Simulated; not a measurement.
Two runs on InTe

The cell comes from COD entry 1537671, which wasn't checked; take it as a given geometry.

First run: DFT, PBE, PAW with the program's default frozen-core files, fully relativistic files with spin-orbit coupling.

Command: `dft run input.yaml --threads 1 --pin off --max-ram 2048MiB --backend cpu --events-out ev --progress --plain --runs-dir out` The run took 31 s on 1 thread of Intel(R) Xeon(R) Platinum 8375C CPU @ 2.90GHz (Ice Lake), with other jobs on the host, peak memory 0.75 GiB.

```yaml
crystal:
  lattice:
    - [3.61, 0.0, 0.0]
    - [0.0, 3.61, 0.0]
    - [0.0, 0.0, 3.61]
  atoms:
    - { symbol: In, position: [0.0, 0.0, 0.0] }
    - { symbol: Te, position: [0.5, 0.5, 0.5] }
kpoints:
  mp_grid: { grid: [10, 10, 10] }
  band_path:
    path:
      - [0.0, 0.0, 0.0]
      - [0.0, 0.5, 0.0]
      - [0.5, 0.5, 0.0]
      - [0.0, 0.0, 0.0]
      - [0.5, 0.5, 0.5]
      - [0.0, 0.5, 0.0]
      - [0.5, 0.5, 0.5]
      - [0.5, 0.5, 0.0]
    npoints: 5
scf:
  occupations: { method: fermi_dirac, width: 0.05 }
hamiltonian:
  xc: pbe
  pseudopotentials: { kind: paw_fr }
output:
  forces: true
  stress: true
  eigenvalues: true
  efg: { contact_densities: true }
magnetization:
  noncollinear: true
  spin_orbit: true
```

Result: converged; pressure 14.16 GPa; 7 SCF iterations.

The input is then changed:

```diff
@@ -25,4 +25,5 @@
   xc: pbe
   pseudopotentials: { kind: paw_fr }
+  dispersion: d3bj
 output:
   forces: true
```

**Question.** What does the second run give?

**Answer.** It converged; pressure 10.75 GPa; 7 SCF iterations.

The results part of its log:

```
SCF 1 converged in 7 iterations: F = -12583.192304 eV  dr2 = 1.37e-8
  greatest PAW one-centre occupation: 0.998 electrons in one spin orbital (limit 2), on the Te atom at site 1 (counted from 0), in its partial waves of l = 2
NSCF: frozen V_eff on 36 k-points
SCF converged after 7 iterations
Magnetization: |M| = 0.0000 μB,  M = (+0.0000, +0.0000, +0.0000) μB
Absolute magnetization: 0.0000 μB (∫|m|)
  site 0: m = (+0.0000, +0.0000, +0.0000) μB, |m| = 0.0000 μB  (R = 1.29 Å)
  site 1: m = (+0.0000, +0.0000, +0.0000) μB, |m| = 0.0000 μB  (R = 1.29 Å)
Free energy (F): -12583.192304 eV
Harris-Foulkes:  -12583.192304 eV  (|F-HF|=1.03e-9)
Internal energy: -12583.182565 eV  (E = F + TS)
E sigma→0 (E₀):  -12583.187435 eV
Entropy (-TS):   -0.009739 eV (-4.870 meV/atom)
Fermi energy:    13.124690 eV
--- Per-component energies (eV) ---
  E_band       = -181.642084
  E_kinetic    = 427.120773
  E_local      = -1887.767032  (includes V_loc(G=0)·N_el)
  E_nonlocal   = 57.207697
  E_hartree    = 1054.421416
  E_xc         = -342.950836
  E_vxc        = -207.594757  (∫ρ·V_xc dr)
  E_paw        = -8819.926078  (= ΣΔE_a)
  E_vpaw       = -679.447766  (= ΣTr[D̂ρ^β])
  E_aug_tail   = -0.000201  (compensation charges beyond the density's cutoff)
  E_ewald      = -3070.309147
  E_disp       = -0.979159  (pairwise vdW)
  E_smearing   = -0.009739  (= −TS)
  E_closure    = 0.000000  (closes the sum)
  Σ components = -12583.192304   (vs F -12583.192304, Δ=0.00e0)
--- Forces (eV/Å), atoms counted from 1 ---
  atom   1  In    -0.00000000     0.00000000    -0.00000000
  atom   2  Te     0.00000000     0.00000000     0.00000000
  max |Σ_I F_I| component: 1.58e-29 eV/Å
--- Stress (GPa, compression-positive) ---
       10.746900       0.000000       0.000000
        0.000000      10.746900       0.000000
       -0.000000       0.000000      10.746900
  P = ⅓ Tr σ = 10.7469 GPa (107.469 kbar)
--- PAW observables at the nuclei: V_zz in 10²¹ V/m², potentials from the cell's mean, atoms counted from 1 ---
  atom   1  In V_zz =    +0.000000   η = 0.0000   by run symmetry: forbidden
            electrostatic potential = -7949.007492 V   contact ρ = 1135940.868738 e/Å³
  atom   2  Te V_zz =    +0.000000   η = 0.0000   by run symmetry: forbidden
            electrostatic potential = -8661.116643 V   contact ρ = 1473172.582205 e/Å³
--- Band table (eV; the first three rows and the last of 56) ---
  k-point 0: bands = ["-24.6640", "-24.6640", "-24.6640", "-24.6640", "-23.2042", "-23.2042", "-23.2042", "-23.2042", "-23.1956", "-23.1956", "-1.9734", "-1.9734", "-1.9734", "-1.9734", "-1.1439", "-1.1439", "-1.1439", "-1.1439", "-1.0383", "-1.0383", "-0.4777", "-0.4777", "10.6662", "10.6662", "10.8157", "10.8157", "11.6567", "11.6567", "11.6567", "11.6567", "16.9725", "16.9725", "16.9725", "16.9725", "21.1316", "21.1316", "22.3596", "22.3596"]
  k-point 1: bands = ["-24.6641", "-24.6641", "-24.6637", "-24.6637", "-23.2042", "-23.2042", "-23.2034", "-23.2034", "-23.1959", "-23.1959", "-1.9738", "-1.9738", "-1.9700", "-1.9700", "-1.1445", "-1.1445", "-1.1405", "-1.1405", "-1.0435", "-1.0435", "-0.3791", "-0.3791", "9.4871", "9.4871", "11.1505", "11.1505", "11.7785", "11.7785", "12.2190", "12.2190", "17.0518", "17.0518", "17.6417", "17.6417", "20.6392", "20.6392", "21.6890", "21.6890"]
  k-point 2: bands = ["-24.6642", "-24.6642", "-24.6628", "-24.6628", "-23.2043", "-23.2043", "-23.2014", "-23.2014", "-23.1965", "-23.1965", "-1.9752", "-1.9752", "-1.9626", "-1.9626", "-1.1469", "-1.1469", "-1.1307", "-1.1307", "-1.0563", "-1.0563", "-0.0922", "-0.0922", "7.9471", "7.9471", "11.5040", "11.5040", "12.1305", "12.1305", "12.8868", "12.8868", "17.2866", "17.2866", "18.7656", "18.7656", "19.7698", "19.7698", "20.3595", "20.3595"]
  k-point 55: bands = ["-24.6597", "-24.6597", "-24.6597", "-24.6597", "-23.2040", "-23.2040", "-23.1924", "-23.1924", "-23.1924", "-23.1924", "-1.9800", "-1.9800", "-1.9800", "-1.9800", "-1.2409", "-1.2409", "-1.0386", "-1.0386", "-1.0386", "-1.0386", "3.2000", "3.2000", "9.3174", "9.3174", "9.9734", "9.9734", "9.9734", "9.9734", "11.0606", "11.0606", "12.0462", "12.0462", "12.3886", "12.3886", "12.3886", "12.3886", "29.5881", "29.5881"]
```
